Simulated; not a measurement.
The cell is a 16-atom cell of SbBr3 (Pnma) from a materials database; cell and atoms were relaxed with r2SCAN+rVV10. It is orthorhombic, Pnma (No. 62); conventional cell a = 8.122 Å, b = 9.770 Å, c = 6.698 Å, 33.22 Å³ an atom. Around Sb lie 3 Br at 2.54–2.56 Å; around Br lie 1 Sb at 2.56 Å; around Br lie 1 Sb at 2.54 Å.

3 runs of the program on this cell differ in the functional (and in the settings that go with it). Levels are in eV from each run's valence top; v1 is the last filled band, c1 the first empty one.

Run A, mean stress +0.6 GPa (compression positive):
```
point     v4     v3     v2     v1    c1    c2
    Γ  -0.45  -0.39  -0.21  -0.12  4.49  5.07
    X  -0.40  -0.40  -0.25  -0.25  4.93  4.93
    S  -0.21  -0.21  -0.21  -0.21  5.04  5.04
    Y  -0.36  -0.36   0.00   0.00  4.87  4.87
```

Run B, mean stress +0.7 GPa (compression positive):
```
point     v4     v3     v2     v1    c1    c2
    Γ  -0.43  -0.37  -0.20  -0.12  3.79  4.35
    X  -0.39  -0.39  -0.24  -0.24  4.22  4.22
    S  -0.20  -0.20  -0.20  -0.20  4.33  4.33
    Y  -0.34  -0.34   0.00   0.00  4.16  4.16
```

Run C, mean stress +0.7 GPa (compression positive):
```
point     v4     v3     v2     v1    c1    c2
    Γ  -0.28  -0.23  -0.22  -0.14  3.28  3.76
    X  -0.33  -0.33  -0.16  -0.16  3.70  3.70
    S  -0.13  -0.13  -0.13  -0.13  3.77  3.77
    Y  -0.23  -0.23   0.00   0.00  3.62  3.62
```

Task: Match the runs to r2SCAN, HSE06, PBE0.

Result: A is PBE0, B is HSE06, C is r2SCAN. In order of the gap: r2SCAN 3.28, HSE06 3.79, PBE0 4.49 eV.

No spin polarisation and no zero-point or thermal motion.

No spin-orbit coupling is included; it can move band edges with weight on the heavy atoms by tenths of an eV.

The program warns that its thresholds are loose for a hybrid's stress.

The meshes of the hybrids are coarse, so their gaps aren't converged to the digits shown.

Cost: 6 timed runs behind this (inputs of 16 atoms) took 21 s to 2.9 min of wall time each (median 92 s), on one NVIDIA H100 GPU, with 2 threads of AMD EPYC 7R13 (Zen 3). Among them: r2SCAN single point, 21 s; PBE band structure, 47 s; PBE0 single point, 64 s; HSE06 single point, 2 min; r2SCAN+rVV10 relaxation, 2.6 min. This isn't a like-for-like benchmark. The hosts were shared with other jobs. The program was a development build.
